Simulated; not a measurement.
A run of the program is set up as follows.

Contents of input.yaml:

```yaml
crystal:
  lattice:
    - [3.5098476785, 0.0, 0.0]
    - [-1.7549238393, 3.039617253, 0.0]
    - [0.0, 0.0, 6.59959885]
  atoms:
    - { symbol: Ta, position: [0.0, 0.0, 0.0] }
    - { symbol: Se, position: [0.3333333333, 0.6666666667, 0.24660727] }
    - { symbol: Se, position: [0.6666666667, 0.3333333333, 0.75339273] }
hamiltonian:
  xc: pbe
  pseudopotentials: { kind: paw }
kpoints:
  mp_grid: { grid: [9, 9, 4] }
scf:
  occupations: { method: fermi_dirac, width: 0.05 }
output:
  forces: true
  stress: true
relax:
  f_tol: 0.01
  max_steps: 40
  cell: { stress_tol: 0.05 }
```

Potentials or basis: built-in PAW.

Launch:

```console
$ dft run input.yaml --threads 2 --pin off --max-ram 5632MiB --backend cpu --events-out ev --progress --plain --runs-dir out
```

Problem. Predict the space group after relaxing (to 0.05 Å).

Solution. P-3m1 (No. 164).

Problem. What does it give for the relaxed cell?

Solution. a = 3.494 Å, b = 3.494 Å, c = 6.844 Å, α = 90.00°, β = 90.00°, γ = 120.00°.

Problem. Predict the relaxed volume.

Solution. 24.11 Å³/atom.

Final structure:
```xyz
3
Lattice="3.4935 0.0000 0.0000 -1.7468 3.0255 0.0000 0.0000 0.0000 6.8444" Properties=species:S:1:pos:R:3 pbc="T T T"
Ta    0.0000    0.0000    0.0000
Se    0.0000    2.0170    1.6589
Se    1.7468    1.0085    5.1855
```

Caveat: this functional lacks dispersion, which binds the layers, so the pressure and a relaxed spacing across them are unreliable. Spin-orbit coupling is left out, which matters for the levels of Ta.

The PBE cell relaxation behind this (3 atoms in its input) took 7.7 s on 2 threads of Intel Xeon 6975P-C (Granite Rapids), with a peak memory of 0.44 GiB. The host was shared, and the program was a development build.
